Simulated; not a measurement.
Input for the program (plane-wave DFT, PAW):

```yaml
crystal:
  lattice:
    - [3.1614892024, 0.0, 0.0]
    - [0.0, 5.0074478296, 0.0]
    - [0.0, 0.0, 29.1441266997]
  atoms:
    - { symbol: P, position: [0.0, 0.6966068561, 0.2916539612] }
    - { symbol: Mo, position: [0.5, 0.9983799544, 0.3334537421] }
    - { symbol: P, position: [0.0, 0.3800141995, 0.342670177] }
    - { symbol: P, position: [0.0, 0.8800141995, 0.3961319376] }
    - { symbol: Mo, position: [0.5, 0.4983799544, 0.4053483725] }
    - { symbol: P, position: [0.0, 0.1966068561, 0.4471481533] }
    - { symbol: P, position: [0.5, 0.7005548508, 0.4836349841] }
    - { symbol: Mo, position: [0.0, 0.998821916, 0.5264149949] }
    - { symbol: P, position: [0.5, 0.3828057172, 0.533765427] }
    - { symbol: P, position: [0.5, 0.8809195609, 0.5898078985] }
    - { symbol: Mo, position: [0.0, 0.4931136233, 0.5951600063] }
    - { symbol: P, position: [0.5, 0.2151464627, 0.6392310534] }
    - { symbol: "N", position: [0.0, 0.7151464627, 0.6625633703] }
basis:
  ecutwfc: 420
kpoints:
  mp_grid: { grid: [9, 6, 1] }
hamiltonian:
  xc: pbe
scf:
  occupations: { method: gaussian, width: 0.1 }
output:
  forces: true
  eigenvalues: true
  write_density: true
  write_potential: true
  elf: true
  volumetric_format: npy
relax:
  adjacent_minimum: "off"
  f_tol: 0.03
  max_steps: 70
  constraints: [{ sites: [0, 1, 2, 3, 4, 5] }]
efield:
  axis: 3
  dipole_correction: true
  ramp_width: 0.04
```

Run as
```bash
dft run input.yaml --threads 2 --pin off --max-ram 5120MiB --backend cpu --events-out ev --progress --plain --runs-dir out
```

All numbers below come from DFT PBE, scalar-relativistic, plane waves, PAW.

From the run's log, abridged (final results; tables in files aren't shown):

```
WARN: The output density's exchange-correlation potential varies sharply where the density is thin. Do not read a vacuum level from v_tot or v_xc, or from such a field of the output density. On a cell that repeats whose density bears no net charge and no dipole along the vacuum's axis use v_es (v_loc + v_h of the components); under efield.dipole_correction with no amplitude use v_es + v_field, which holds any external_charges[].barrier, or the levels of the report's work_function block, which leave it out; under a non-zero efield.amplitude the vacuum is tilted and has no level; on a cell that repeats and bears such a dipole with no correction it is tilted too, and efield.dipole_correction wi ...
SCF converged after 8 iterations
Free energy (F): -26255.512588 eV
Harris-Foulkes:  -26255.512588 eV  (|F-HF|=1.69e-7)
Internal energy: -26255.483022 eV  (E = F + TS)
E sigma→0 (E₀):  -26255.497805 eV
Entropy (-TS):   -0.029566 eV (-2.274 meV/atom)
Fermi energy:    2.374897 eV
Dipole field:    D = -0.047386 V/Å  (p = -0.120822 e·Å, saw-weighted, corrected)
Work function:   Φ+ = 6.2133 eV   Φ− = 4.8323 eV
Levels:          The Fermi level and band energies are counted from a zero that moves with the ramp; work functions are not
--- Per-component energies (eV) ---
  E_band       = -1450.924403
  E_kinetic    = 2464.637961
  E_local      = -107083.233577  (includes V_loc(G=0)·N_el)
  E_nonlocal   = 887.671406
  E_hartree    = 52208.727591
  E_xc         = -1288.833472
  E_vxc        = -1482.571321  (∫ρ·V_xc dr)
  E_paw        = -17486.703817  (= ΣΔE_a)
  E_vpaw       = -654.897477  (= ΣTr[D̂ρ^β])
  E_aug_tail   = 0.000294  (compensation charges beyond the density's cutoff)
  E_efield     = 0.002863  (sawtooth field / dipole correction)
  E_vefield    = 0.022990  (∫n·V_field dr)
  E_ewald      = 44042.247729
  E_smearing   = -0.029566  (= −TS)
--- Forces (eV/Å), atoms counted from 1 ---
  atom   1  P      0.00000000     0.69171963    -0.13857733
  atom   2  Mo     0.00000000    -0.87936513     0.80336386
  atom   3  P      0.00000000    -0.23105770    -0.38130825
  atom   4  P      0.00000000     0.39512123    -0.13044696
  atom   5  Mo     0.00000000     0.08282528    -0.04535160
  atom   6  P      0.00000000    -0.06381272    -0.10595125
  atom   7  P      0.00000000     0.00309739    -0.00267062
  atom   8  Mo     0.00000000     0.00153420    -0.00412582
  atom   9  P      0.00000000    -0.00208519    -0.00202052
  atom  10  P      0.00000000     0.00956154     0.01232234
  atom  11  Mo     0.00000000    -0.01110113     0.00628153
  atom  12  P      0.00000000    -0.00166734    -0.01414652
  atom  13  N      0.00000000     0.00528097     0.00264827
--- Band table (eV; the first three rows and the last of 20) ---
  k-point 0: bands = ["-58.6489", "-58.5567", "-58.5332", "-58.5072", "-33.1163", "-32.7977", "-32.7770", "-32.7423", "-32.6699", "-32.6682", "-32.6675", "-32.6287", "-32.6067", "-32.5848", "-32.5788", "-32.4864", "-12.0088", "-11.5696", "-10.8415", "-10.1057", "-9.5454", "-7.2884", "-6.9620", "-6.7536", "-6.4487", "-4.2560", "-4.0027", "-3.3810", "-3.0223", "-2.8834", "-2.0866", "-1.6255", "-1.2310", "-1.0012", "-0.7292", "-0.1532", "-0.0527", "0.0974", "0.1796", "0.2547", "0.2834", "0.5534", "0.7307", "0.8434", "0.8659", "1.2040", "1.2966", "1.5439", "1.7894", "1.8508", "2.0326", "2.0458", "2.6062", "2.9047", "3.1219", "3.2144", "3.5313", "4.3906", "4.4412", "4.9108", "5.0529", "5.4368", " ...
  k-point 1: bands = ["-58.6488", "-58.5566", "-58.5333", "-58.5072", "-33.1166", "-32.7975", "-32.7793", "-32.7443", "-32.6701", "-32.6687", "-32.6681", "-32.6249", "-32.6066", "-32.5852", "-32.5785", "-32.4864", "-11.8636", "-11.4504", "-10.7604", "-10.1054", "-9.6021", "-7.4699", "-7.3948", "-6.9888", "-6.7069", "-4.0108", "-3.8357", "-3.3143", "-3.0946", "-2.6292", "-1.9272", "-1.6048", "-1.2780", "-0.8472", "-0.5468", "-0.3059", "-0.1253", "-0.1024", "-0.0293", "0.0843", "0.2792", "0.5566", "0.5797", "0.8722", "1.1485", "1.2898", "1.4316", "1.5683", "1.7616", "1.8962", "2.1707", "2.6484", "2.6506", "3.0930", "3.3813", "3.4098", "3.6538", "4.5697", "4.6285", "4.9088", "4.9340", "5.4465", ...
  k-point 2: bands = ["-58.6486", "-58.5566", "-58.5335", "-58.5073", "-33.1171", "-32.7971", "-32.7835", "-32.7482", "-32.6709", "-32.6705", "-32.6681", "-32.6173", "-32.6064", "-32.5864", "-32.5777", "-32.4865", "-11.4596", "-11.1526", "-10.5751", "-10.2488", "-9.7838", "-7.9867", "-7.8692", "-7.3415", "-7.1523", "-4.0889", "-3.9099", "-3.0037", "-2.8053", "-2.1201", "-1.7410", "-1.4556", "-1.0377", "-0.6648", "-0.5254", "-0.4334", "-0.3802", "-0.3080", "-0.2788", "0.0995", "0.1081", "0.4841", "0.5852", "0.8901", "1.0645", "1.5220", "1.5927", "1.7424", "1.9975", "2.0349", "2.4232", "2.8181", "3.3701", "3.5739", "3.7682", "3.8230", "4.1405", "4.5374", "4.8809", "5.2205", "5.2835", "5.4314", ...
  k-point 19: bands = ["-58.6279", "-58.5375", "-58.5132", "-58.4866", "-33.0902", "-33.0711", "-32.9454", "-32.9432", "-32.7460", "-32.7371", "-32.7117", "-32.6345", "-32.5829", "-32.5675", "-32.5529", "-32.5467", "-10.2857", "-9.9183", "-9.7671", "-9.7113", "-9.4167", "-6.6428", "-6.4133", "-6.0411", "-5.8352", "-3.8818", "-3.8711", "-3.4039", "-3.2782", "-3.0117", "-2.8645", "-2.6514", "-2.3555", "-1.7558", "-1.6811", "-1.3823", "-1.3259", "-1.0577", "-0.8888", "-0.8402", "-0.7297", "-0.6102", "-0.4872", "-0.2001", "0.1615", "0.4867", "0.6299", "1.3118", "1.4815", "1.6131", "2.6285", "3.0117", "3.8852", "4.1050", "4.2591", "4.3267", "4.5175", "4.7390", "4.7968", "5.0523", "5.2000", "5.540 ...
--- Relaxed structure (8 steps of the walk, 8 accepted, 0 SCFs on fresh bases) ---
  F+E_penalty+E_count = -26255.51258796 eV   max|allowed force component| = 1.415e-2 eV/Å
  atoms:
    - { symbol: P, position: [0.0, 0.6966068561, 0.2916539612] }
    - { symbol: Mo, position: [0.5, 0.99837995, 0.33345374] }
    - { symbol: P, position: [0.0, 0.3800141995, 0.342670177] }
    - { symbol: P, position: [0.0, 0.8800141995, 0.39613193] }
    - { symbol: Mo, position: [0.5, 0.49837995, 0.40534837] }
    - { symbol: P, position: [0.0, 0.19660685, 0.44714815] }
    - { symbol: P, position: [0.5, 0.69498442, 0.48451543] }
    - { symbol: Mo, position: [0.0, 1.00427840, 0.52579595] }
    - { symbol: P, position: [0.5, 0.37775519, 0.53570237] }
    - { symbol: P, position: [0.5, 0.93004833, 0.58969233] }
    - { symbol: Mo, position: [0.0, 0.55145820, 0.60978247] }
    - { symbol: P, position: [0.5, 0.21523086, 0.64601545] }
    - { symbol: N, position: [0.0, 0.74364850, 0.65829997] }
```

The relaxation met its thresholds.

Time: 8.7 min on 2 threads of Intel(R) Xeon(R) Processor @ 2.50GHz (Skylake/Cascade Lake), with other jobs on the host, peak memory 0.97 GiB.

Spin polarisation was left out, and a magnetic state may lie lower.